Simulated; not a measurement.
# Li2HfN2: short molecular dynamics of a 20-atom cell, part 2 of 2

Aim: follow the atoms of Li2HfN2 (database structure) in time, from their lattice sites. Runs: PBEsol, 30 steps of 1 fs at constant energy, with velocities drawn for 1000 K; r2SCAN, 30 steps of 1 fs under a Langevin thermostat at 300 K. The cell is a 2×2×1 supercell of the structure relaxed with r2SCAN.

Plane waves. The steps go on from the part before.

## 6. Run 2: r2SCAN

The input, input.yaml:

```yaml
crystal:
  lattice:
    - [6.4876598173, 1.0e-10, 0.0]
    - [-3.2438299087, 5.6184782129, 0.0]
    - [0.0, 0.0, 5.4215634876]
  atoms:
    - { symbol: Li, position: [0.3333333333, 0.1666666667, 0.3835266387] }
    - { symbol: Li, position: [0.1666666667, 0.3333333333, 0.6164733613] }
    - { symbol: Hf, position: [0.0, 0.0, 0.0] }
    - { symbol: "N", position: [0.3333333333, 0.1666666667, 0.7783130465] }
    - { symbol: "N", position: [0.1666666667, 0.3333333333, 0.2216869535] }
    - { symbol: Li, position: [0.3333333333, 0.6666666667, 0.3835266387] }
    - { symbol: Li, position: [0.1666666667, 0.8333333333, 0.6164733613] }
    - { symbol: Hf, position: [0.0, 0.5, 0.0] }
    - { symbol: "N", position: [0.3333333333, 0.6666666667, 0.7783130465] }
    - { symbol: "N", position: [0.1666666667, 0.8333333333, 0.2216869535] }
    - { symbol: Li, position: [0.8333333333, 0.1666666667, 0.3835266387] }
    - { symbol: Li, position: [0.6666666667, 0.3333333333, 0.6164733613] }
    - { symbol: Hf, position: [0.5, 0.0, 0.0] }
    - { symbol: "N", position: [0.8333333333, 0.1666666667, 0.7783130465] }
    - { symbol: "N", position: [0.6666666667, 0.3333333333, 0.2216869535] }
    - { symbol: Li, position: [0.8333333333, 0.6666666667, 0.3835266387] }
    - { symbol: Li, position: [0.6666666667, 0.8333333333, 0.6164733613] }
    - { symbol: Hf, position: [0.5, 0.5, 0.0] }
    - { symbol: "N", position: [0.8333333333, 0.6666666667, 0.7783130465] }
    - { symbol: "N", position: [0.6666666667, 0.8333333333, 0.2216869535] }
kpoints:
  mp_grid: { grid: [3, 3, 3] }
hamiltonian:
  xc: r2scan
  pseudopotentials: { paw: { folder: soft_1 } }
scf:
  occupations: { method: fermi_dirac, width: 0.026 }
md:
  ensemble: nvt_langevin
  temperature: 300
  timestep: 1.0
  n_steps: 30
  initial_velocities: maxwell_boltzmann
  seed: 7282
```

Launch:

```console
> dft run input.yaml --threads 4 --pin off --max-ram 4608MiB --backend cpu --events-out ev --progress --plain --runs-dir out
```

Log:

```text
Warning: md: disabling space-group detection — thermal motion breaks the input geometry's symmetry, so no spatial operation reduces the k-mesh or symmetrises the density; time reversal is kept, so that k and −k are solved as one point where they differ and the mesh holds both, and exact exchange and, on two spinor components, a DFT+U term hold to it where the run has them: on two components no moment then forms, and a state that bears one, which a typed moment (crystal.atoms[].spin; refused beside efield: under a hybrid functional) reaches, can lie lower, under hf by electronvolts; crystal.symmetry.detect: false (a key that needs symmetry detection or time reversal refuses this as the deck is read) with time_reversal: false beside it drops time reversal too
Warning: RAYON_NUM_THREADS=4 ignored (pool sized by the plan → 4); use --threads N
Engine: dft, aarch64-unknown-linux-gnu
Pseudopotentials: kind: paw
Pseudopotential: Li, paw, valence charge 3, recommended cutoff 500 eV (meta_gga), <dir>
Pseudopotential: Hf, paw, valence charge 26, recommended cutoff 500 eV (meta_gga), <dir>
Pseudopotential: N, paw, valence charge 5, recommended cutoff 500 eV (meta_gga), <dir>
Functional definition: r2SCAN
  parameter k0 = 0.174
  parameter k1 = 0.065
  parameter a1 = 4.9479
  exchange = r2scan_x(k0 = k0, k1 = k1, a1 = a1)
  correlation = r2scan_c
Crystal: 20 atoms, lattice volume = 197.620 Å³
Basis set: ecut = 500 eV, 5017 PW (Γ), exchange–correlation on 192×192×160 points (64 copies of the dense FFT grid, shifted against one another)
Bands: 104, of which v1, the nominal top of the filled ones, is band 84 counted from 1 (83 counted from 0)
Symmetry: 1 space group operations
k-points: 14 of 27 (time reversal used)
Non-local potential: Li, projectors of the file, l = 0: 3, l = 1: 2, l = 2: 1
Non-local potential: Hf, projectors of the file, l = 0: 3, l = 1: 2, l = 2: 2, l = 3: 3
Non-local potential: N, projectors of the file, l = 0: 2, l = 1: 2, l = 2: 1
PAW form: soft (Blöchl's): semilocal exchange-correlation on the pseudo side does not see the compensation charge
PAW frozen core: Hf, regenerated for the run's functional (the file was generated under x = pbe(κ = 0.804, μ = 0.2195149727645171), c = pbe(β = 0.06672455060314922))
PAW frozen core: N, regenerated for the run's functional (the file was generated under x = pbe(κ = 0.804, μ = 0.2195149727645171), c = pbe(β = 0.06672455060314922))
PAW one-centre angular grid: Li, 302 points (default); XC on 295 of its mesh's 2161 points in the sphere
PAW one-centre angular grid: Hf, 974 points (default); XC on 224 Gauss nodes
PAW one-centre angular grid: N, 302 points (default); XC on 160 Gauss nodes
Initial density: superposition of atomic densities (chi_scale 0.1, normalization cell, long waves kept (reshape's long-wave potential 0.06 eV rms))
Initial wavefunctions: pseudopotential atomic-orbital guess
Functional: x = r2scan, c = r2scan; τ floored in thin density (d = 2e-4 eV/Å³)
SCF iter   1: F=—  HF=-67681.689601 eV  |F-HF|=—  |Δ(HF+E_count)|=         —  Δρ=7.70e-2  dr2=9.24e0  dr2_τ=1.30e0  ethr=3.10e-3  ⟨swp⟩=5.1  Hψ=4579  notcnv=0  defer=44
preconditioner: auto → Resta (q_TF=auto, 2.655 Å⁻¹)  ε∞=4.6  [insulator: Δε(μ)=2.311 eV  Ē_g=15.166 eV  σ=0.026 eV  W_gap=1.00  n_scr=70 (ndim 8)  ℏωp=28.9 eV  f_vac=0.000  D(μ)=0.00/eV (n_scr^D=0)  ε∞_Penn≈4.6]
SCF iter   2: F=—  HF=-67681.370260 eV  |F-HF|=—  |Δ(HF+E_count)|=   3.19e-1  Δρ=3.76e-2  dr2=2.09e0  dr2_τ=1.67e-1  ethr=3.10e-3  ⟨swp⟩=2.0  Hψ=2929  notcnv=0  defer=207
SCF iter   3: F=—  HF=-67681.817093 eV  |F-HF|=—  |Δ(HF+E_count)|=   4.47e-1  Δρ=1.64e-2  dr2=4.02e-1  dr2_τ=1.95e-2  ethr=1.24e-3  ⟨swp⟩=2.0  Hψ=2073  notcnv=0  defer=109
automatic band count: iteration 3 solves 97 bands in place of 104: the levels show a gap, and the empty bands left out lie too high to hold charge; the band table lists the bands solved (type scf.n_extra_bands for more)
SCF iter   4: F=—  HF=-67681.789250 eV  |F-HF|=—  |Δ(HF+E_count)|=   2.78e-2  Δρ=6.45e-3  dr2=7.45e-2  dr2_τ=6.45e-3  ethr=2.39e-4  ⟨swp⟩=2.3  Hψ=2521  notcnv=0  defer=109
SCF iter   5: F=—  HF=-67681.830935 eV  |F-HF|=—  |Δ(HF+E_count)|=   4.17e-2  Δρ=3.01e-3  dr2=1.35e-2  dr2_τ=2.77e-3  ethr=4.43e-5  ⟨swp⟩=2.2  Hψ=2166  notcnv=0  defer=109
SCF iter   6: F=—  HF=-67681.831032 eV  |F-HF|=—  |Δ(HF+E_count)|=   9.68e-5  Δρ=4.70e-4  dr2=5.31e-4  dr2_τ=4.77e-5  ethr=8.05e-6  ⟨swp⟩=2.0  Hψ=2160  notcnv=0  defer=109
SCF iter   7: F=—  HF=-67681.831600 eV  |F-HF|=—  |Δ(HF+E_count)|=   5.68e-4  Δρ=1.96e-4  dr2=8.33e-5  dr2_τ=3.03e-6  ethr=3.16e-7  ⟨swp⟩=2.0  Hψ=2432  notcnv=0  defer=109
SCF iter   8: F=—  HF=-67681.831581 eV  |F-HF|=—  |Δ(HF+E_count)|=   1.87e-5  Δρ=4.15e-5  dr2=2.80e-6  dr2_τ=6.50e-7  ethr=4.96e-8  ⟨swp⟩=2.0  Hψ=2420  notcnv=0  defer=109
SCF iter   9: F=—  HF=-67681.831715 eV  |F-HF|=—  |Δ(HF+E_count)|=   1.34e-4  Δρ=1.08e-5  dr2=2.00e-7  dr2_τ=1.79e-8  ethr=1.67e-9  ⟨swp⟩=2.0  Hψ=2531  notcnv=0  defer=109
SCF iter  10: F=—  HF=-67681.831715 eV  |F-HF|=—  |Δ(HF+E_count)|=   7.67e-8  Δρ=5.84e-6  dr2=5.64e-8  dr2_τ=9.00e-9  ethr=1.19e-10  ⟨swp⟩=2.4  Hψ=2502  notcnv=0  defer=109
SCF iter  11: F=-67681.831715 eV  HF=-67681.831715 eV  |F-HF|=6.80e-9  |Δ(HF+E_count)|=   5.66e-8  Δρ=1.88e-6  dr2=5.89e-9  dr2_τ=2.42e-10  ethr=1.19e-11  ⟨swp⟩=4.9  Hψ=5491  notcnv=0
SCF 1 converged in 11 iterations: F = -67681.831715 eV  dr2 = 5.89e-9
md step     0: t =     0.00 fs  T =   285.0 K  F+E_penalty+E_count = -67681.83171490 eV  E_kin = 0.736782 eV  (11 SCF iters)
[... from here on, the SCF cycles and remarks between the steps are left out, and one step in 2 is shown ...]
md step     1: t =     1.00 fs  T =   295.8 K  F+E_penalty+E_count = -67681.82539675 eV  E_kin = 0.764825 eV  (8 SCF iters)
md step     3: t =     3.00 fs  T =   296.2 K  F+E_penalty+E_count = -67681.77605816 eV  E_kin = 0.765814 eV  (8 SCF iters)
md step     5: t =     5.00 fs  T =   272.2 K  F+E_penalty+E_count = -67681.68452215 eV  E_kin = 0.703760 eV  (5 SCF iters)
md step     7: t =     7.00 fs  T =   219.7 K  F+E_penalty+E_count = -67681.56913612 eV  E_kin = 0.567871 eV  (5 SCF iters)
md step     9: t =     9.00 fs  T =   174.2 K  F+E_penalty+E_count = -67681.44445135 eV  E_kin = 0.450380 eV  (5 SCF iters)
md step    11: t =    11.00 fs  T =   120.1 K  F+E_penalty+E_count = -67681.33936762 eV  E_kin = 0.310411 eV  (5 SCF iters)
md step    13: t =    13.00 fs  T =   100.0 K  F+E_penalty+E_count = -67681.26129881 eV  E_kin = 0.258473 eV  (5 SCF iters)
md step    15: t =    15.00 fs  T =    96.8 K  F+E_penalty+E_count = -67681.21370314 eV  E_kin = 0.250292 eV  (5 SCF iters)
md step    17: t =    17.00 fs  T =   104.7 K  F+E_penalty+E_count = -67681.19947222 eV  E_kin = 0.270587 eV  (5 SCF iters)
md step    18: t =    18.00 fs  T =   111.7 K  F+E_penalty+E_count = -67681.20525283 eV  E_kin = 0.288682 eV  (6 SCF iters)
Step cancelled. What follows is not a result of the run: it is the report of the last solve that finished, which converged after 6 SCF iterations.
Free energy (F): -67681.205253 eV
Harris-Foulkes:  -67681.205253 eV  (|F-HF|=1.46e-10)
Internal energy: -67681.205253 eV  (E = F + TS)
E sigma→0 (E₀):  -67681.205253 eV
Fermi energy:    12.425063 eV
--- Per-component energies (eV) ---
  E_band       = -1023.735149
  E_kinetic    = 2803.401126
  E_local      = -34564.450639  (includes V_loc(G=0)·N_el)
  E_nonlocal   = 360.287070
  E_hartree    = 16393.513458
  E_xc         = -1559.556604
  E_vxc        = -1901.859057  (∫ρ·V_xc dr)
  E_paw        = -32129.141510  (= ΣΔE_a)
  E_vpaw       = -608.079718  (= ΣTr[D̂ρ^β])
  E_aug_tail   = 0.001513  (compensation charges beyond the density's cutoff)
  E_vtau       = 99.938278  (kinetic-family band-sum trace: ∫τ·v_τ [+ j·A + Jᵃ·Aᵃ] dr)
  E_ewald      = -18986.309365
  E_core_change = 1.049698  (= ΣΔE_core)
  E_smearing   = -0.000000  (= −TS)
  E_closure    = 0.000000  (closes the sum)
  Σ components = -67681.205253   (vs F -67681.205253, Δ=0.00e0)
--- Forces (eV/Å), atoms counted from 1 ---
  atom   1  Li    -0.07833085    -0.02348193    -0.25284756
  atom   2  Li    -0.17089913     0.05496148     0.19168939
  atom   3  Hf    -0.78912300     0.20233759     0.57513545
  atom   4  N      0.73729344     0.56841235    -0.09404681
  atom   5  N      0.06070902     1.42199306     0.61661154
  atom   6  Li    -0.64739332     0.06390302    -0.74526360
  atom   7  Li     0.69766436    -0.23898376    -0.49586857
  atom   8  Hf     0.32430364    -0.72497071     0.35998042
  atom   9  N      0.15017298     0.06354751     0.09794403
  atom  10  N      0.82154662    -0.36253242    -0.15670567
  atom  11  Li    -0.12119617     0.60146359     0.56670265
  atom  12  Li     0.20585732     0.23545110    -0.25178702
  atom  13  Hf     0.24803172    -0.36248487    -0.19365777
  atom  14  N     -0.66453061    -0.07469959     0.37027834
  atom  15  N      0.28392667    -0.98173241    -0.98290090
  atom  16  Li     0.23347429    -0.10489918    -0.05994194
  atom  17  Li    -0.13344327     0.55988522     0.61978029
  atom  18  Hf    -0.19331921     0.18776155     0.57709720
  atom  19  N      0.56858692    -0.46772020    -0.58778113
  atom  20  N     -1.53336353    -0.61815831    -0.15470902
  max |Σ_I F_I| component: 2.91e-4 eV/Å
End of that report.
Error: SIGTERM received: cancelled by the caller after 18 completed MD steps
```

It took 7.6 min on 4 threads of Arm Neoverse N1, shared host.

## 7. The trajectory

The run was stopped at its time limit after 18 steps, short of the number asked for. What follows covers the steps that were done.

The trajectory, every 2 steps (energies from step 0); msd is the mean square displacement from the start, the centre of mass held:

```csv
time (fs),T (K),potential energy change (meV/atom),msd Li (Å²),msd N (Å²),msd Hf (Å²)
0.0,285,0.0,0.000,0.000,0.000
2.0,300,1.3,0.000,0.000,0.000
4.0,287,4.9,0.001,0.001,0.000
6.0,235,10.1,0.003,0.002,0.000
8.0,201,16.3,0.005,0.003,0.000
10.0,148,22.2,0.007,0.004,0.000
12.0,104,26.7,0.009,0.005,0.001
14.0,98,29.9,0.010,0.006,0.001
16.0,102,31.5,0.012,0.006,0.001
18.0,112,31.3,0.013,0.006,0.001
```

time (fs), T (K) and a bar:
```
      0.0        285 ############################
      1.0        296 #############################
      2.0        300 ##############################
      3.0        296 #############################
      4.0        287 ############################
      5.0        272 ##########################
      6.0        235 ####################
      7.0        220 ##################
      8.0        201 ###############
      9.0        174 ###########
     10.0        148 ########
     11.0        120 ###
     12.0        104 #
     13.0        100 
     14.0         98 
     15.0         97 
     16.0        102 #
     17.0        105 #
     18.0        112 ##
```

## 8. Snapshots as a file

Positions (Å) and forces (eV/Å):

```xyz
20
Lattice="6.488 0.000 0.000 -3.244 5.618 0.000 0.000 0.000 5.422" Properties=species:S:1:pos:R:3:forces:R:3 pbc="T T T" time_fs=4.0 T=287 dE=0.0972
Li    1.622    0.942    2.098   -0.016   -0.076   -0.143
Li   -0.003    1.869    3.322   -0.124   -0.103    0.121
Hf    0.002    0.000   -0.008   -0.121    0.086    0.181
N     1.611    0.924    4.213    0.305    0.217    0.050
N    -0.012    1.826    1.186    0.167    0.674    0.232
Li    0.036    3.735    2.137   -0.243    0.083   -0.350
Li   -1.667    4.681    3.356    0.209   -0.004   -0.124
Hf   -1.625    2.817    0.002    0.059   -0.130    0.221
N    -0.021    3.750    4.224    0.223    0.013    0.029
N    -1.631    4.690    1.211    0.388   -0.149   -0.045
Li    4.866    0.896    2.055    0.025    0.247    0.130
Li    3.245    1.851    3.349    0.088    0.063   -0.056
Hf    3.242    0.000    0.006   -0.017   -0.109   -0.020
N     4.880    0.926    4.212   -0.332    0.093    0.048
N     3.235    1.904    1.220   -0.011   -0.442   -0.252
Li    3.230    3.747    2.097    0.113   -0.032   -0.151
Li    1.634    4.679    3.323   -0.015    0.097    0.241
Hf    1.621    2.805   -0.005    0.058    0.036    0.155
N     3.235    3.747    4.241   -0.003   -0.271   -0.340
N     1.666    4.694    1.201   -0.752   -0.291    0.074
20
Lattice="6.488 0.000 0.000 -3.244 5.618 0.000 0.000 0.000 5.422" Properties=species:S:1:pos:R:3:forces:R:3 pbc="T T T" time_fs=7.0 T=220 dE=0.2626
Li    1.621    0.943    2.107   -0.028   -0.117   -0.221
Li   -0.009    1.861    3.309   -0.200   -0.138    0.189
Hf    0.003    0.000   -0.013   -0.252    0.128    0.300
N     1.599    0.915    4.211    0.524    0.361    0.062
N    -0.018    1.796    1.175    0.232    1.102    0.394
Li    0.058    3.734    2.175   -0.398    0.116   -0.554
Li   -1.699    4.686    3.370    0.360   -0.048   -0.252
Hf   -1.627    2.824    0.004    0.096   -0.249    0.348
N    -0.033    3.752    4.228    0.329    0.035    0.075
N    -1.638    4.692    1.221    0.607   -0.196   -0.140
Li    4.868    0.871    2.034    0.024    0.415    0.265
Li    3.241    1.834    3.353    0.167    0.104   -0.094
Hf    3.239    0.000    0.012    0.025   -0.198   -0.057
N     4.886    0.922    4.204   -0.512    0.105    0.136
N     3.228    1.924    1.236   -0.019   -0.721   -0.458
Li    3.216    3.744    2.112    0.225   -0.049   -0.263
Li    1.648    4.673    3.311   -0.065    0.210    0.395
Hf    1.620    2.801   -0.009    0.054    0.083    0.272
N     3.225    3.748    4.251    0.032   -0.453   -0.488
N     1.690    4.701    1.202   -1.202   -0.492    0.093
20
Lattice="6.488 0.000 0.000 -3.244 5.618 0.000 0.000 0.000 5.422" Properties=species:S:1:pos:R:3:forces:R:3 pbc="T T T" time_fs=11.0 T=120 dE=0.4923
Li    1.620    0.942    2.113   -0.054   -0.121   -0.277
Li   -0.020    1.845    3.305   -0.238   -0.108    0.189
Hf    0.004    0.001   -0.020   -0.471    0.166    0.433
N     1.587    0.905    4.212    0.737    0.476    0.021
N    -0.023    1.770    1.163    0.232    1.462    0.574
Li    0.080    3.733    2.210   -0.541    0.123   -0.722
Li   -1.735    4.694    3.383    0.522   -0.126   -0.375
Hf   -1.631    2.833    0.007    0.128   -0.445    0.457
N    -0.041    3.752    4.235    0.341    0.073    0.105
N    -1.648    4.694    1.225    0.810   -0.255   -0.172
Li    4.872    0.846    2.021    0.010    0.585    0.367
Li    3.238    1.811    3.361    0.223    0.186   -0.169
Hf    3.235   -0.001    0.018    0.123   -0.277   -0.093
N     4.887    0.921    4.191   -0.644    0.055    0.284
N     3.217    1.940    1.259    0.030   -0.957   -0.740
Li    3.206    3.746    2.116    0.314   -0.116   -0.312
Li    1.663    4.653    3.298   -0.125    0.369    0.550
Hf    1.619    2.796   -0.012    0.025    0.145    0.434
N     3.208    3.744    4.262    0.186   -0.575   -0.656
N     1.710    4.707    1.203   -1.607   -0.662    0.102
20
Lattice="6.488 0.000 0.000 -3.244 5.618 0.000 0.000 0.000 5.422" Properties=species:S:1:pos:R:3:forces:R:3 pbc="T T T" time_fs=14.0 T=98 dE=0.5984
Li    1.624    0.933    2.115   -0.089   -0.072   -0.288
Li   -0.028    1.831    3.304   -0.216   -0.056    0.163
Hf    0.004    0.002   -0.024   -0.602    0.193    0.491
N     1.580    0.896    4.215    0.821    0.542   -0.022
N    -0.022    1.762    1.158    0.166    1.541    0.625
Li    0.092    3.733    2.222   -0.614    0.100   -0.779
Li   -1.752    4.695    3.389    0.581   -0.175   -0.433
Hf   -1.634    2.839    0.008    0.192   -0.582    0.475
N    -0.042    3.750    4.237    0.288    0.073    0.129
N    -1.652    4.697    1.225    0.849   -0.332   -0.172
Li    4.880    0.833    2.008   -0.033    0.666    0.476
Li    3.237    1.801    3.363    0.239    0.210   -0.202
Hf    3.233   -0.001    0.023    0.168   -0.305   -0.122
N     4.889    0.924    4.186   -0.711   -0.007    0.372
N     3.208    1.940    1.271    0.123   -0.991   -0.894
Li    3.203    3.745    2.103    0.328   -0.126   -0.233
Li    1.665    4.634    3.292   -0.122    0.483    0.612
Hf    1.617    2.793   -0.015   -0.045    0.147    0.536
N     3.193    3.739    4.268    0.360   -0.584   -0.724
N     1.713    4.707    1.211   -1.682   -0.725   -0.012
20
Lattice="6.488 0.000 0.000 -3.244 5.618 0.000 0.000 0.000 5.422" Properties=species:S:1:pos:R:3:forces:R:3 pbc="T T T" time_fs=18.0 T=112 dE=0.6265
Li    1.620    0.924    2.111   -0.078   -0.023   -0.253
Li   -0.039    1.812    3.298   -0.171    0.055    0.192
Hf    0.004    0.004   -0.030   -0.789    0.202    0.575
N     1.580    0.884    4.220    0.737    0.568   -0.094
N    -0.020    1.764    1.157    0.061    1.422    0.617
Li    0.092    3.734    2.224   -0.647    0.064   -0.745
Li   -1.780    4.699    3.393    0.698   -0.239   -0.496
Hf   -1.639    2.846    0.009    0.324   -0.725    0.360
N    -0.040    3.746    4.243    0.150    0.064    0.098
N    -1.659    4.694    1.223    0.822   -0.363   -0.157
Li    4.892    0.835    1.993   -0.121    0.601    0.567
Li    3.240    1.790    3.366    0.206    0.235   -0.252
Hf    3.231   -0.001    0.029    0.248   -0.362   -0.194
N     4.883    0.925    4.191   -0.665   -0.075    0.370
N     3.194    1.933    1.276    0.284   -0.982   -0.983
Li    3.211    3.736    2.074    0.233   -0.105   -0.060
Li    1.665    4.612    3.286   -0.133    0.560    0.620
Hf    1.617    2.790   -0.018   -0.193    0.188    0.577
N     3.176    3.729    4.258    0.569   -0.468   -0.588
N     1.702    4.697    1.219   -1.533   -0.618   -0.155
```

## 9. Outcome

This closing draws on all 2 parts.

| quantity | value |
| --- | --- |
| run 1: length | 30 steps of 1 fs |
| run 1: temperature, first and last step | 1000 and 637 K |
| run 1: temperature, second half | mean 368 K, from 171 to 637 K |
| run 1: potential energy, second half | +78 meV/atom from this run's first step |
| run 1: largest change of the total energy | 0.22 meV/atom |
| run 1: mean square displacement, second half | N 0.032, Li 0.029, Hf 0.002 Å² |
| run 2: length | 18 steps of 1 fs, cut short |
| run 2: temperature, first and last step | 285 and 112 K |
| run 2: temperature, second half | mean 116 K, from 97 to 174 K |
| run 2: potential energy, second half | +28 meV/atom from this run's first step |
| run 2: mean square displacement, second half | Li 0.010, N 0.005, Hf 0.001 Å² |

Run 1: The temperature starts at 1000 K and averages 368 K in the second half, where it ranges from 171 to 637 K. The total energy strays from its start by at most 0.22 meV/atom, 0.4 % of the mean kinetic energy, so a step of 1 fs is short enough over this time. No atom gets farther than 0.28 Å from its start, with the drift of the whole removed, against a typical distance of 2.1 Å between sites at the start. Run 2: Against a set 300 K the second half averages 116 K with a spread of 24 K (in equilibrium 20 atoms would scatter by about 55 K, over a far longer run); 28 meV/atom has gone into potential energy, and a thermostat that acts over some 100 fs has not made it up in 18 fs. The farthest move is 0.18 Å, against a mean nearest distance of 2.1 Å at the start: no atom has changed site so far. A run of 30 fs with 20 atoms shows the motion but fixes no equilibrium value.
